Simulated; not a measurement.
BaAlSi: how the free axis answers a strain

BaAlSi, P-6m2, a = 4.318 Å, c = 5.167 Å. The structure is a Materials Project entry; whether it is the stable form wasn't checked. The program: PBE, PAW, 420 eV, Γ-centred 12×12×8 mesh on 3 atoms, Gaussian smearing 0.10 eV; no spin polarisation. Series: biaxial strain in the a-b plane, c and atoms relaxed; x is the strain in per cent. y is the change of c in per cent of 5.167 Å.

| x (%) | y (%) |
| --- | --- |
| -4.5 | 2.54 |
| -3.0 | 1.70 |
| -1.5 | 0.84 |
| 0.0 | 0.00 |
| 1.5 | -0.87 |
| 3.0 | -1.77 |
| 4.5 | ? |

Question: Fit y = c1 x + c2 x² to the other rows, say what c1 measures, and predict the missing y.

Answer: Least squares on the rows shown. y = −0.5779 x − 0.003309 x². With no stress along c, c1 = −2C13/C33 = -0.578. At x = 4.5 the fit asked for gives -2.67 %. The run gave -2.72 %, so the fit is 0.05 % too high, 0.95 % of the span of the series, against an rms of 0.010 % on the fitted rows. The row lies outside the fitted range. With a term in x³ added, a fit to the same known rows predicts -2.71 %, so most of the miss is curvature that the known rows already hold.

Wall time of the runs with 3 atoms in the input, where recorded: PBE single point, 14 s; PBE cell relaxation (6 runs), 36 to 46 s each. They ran on one thread (processor not recorded). This isn't a like-for-like benchmark. The program was a development build.
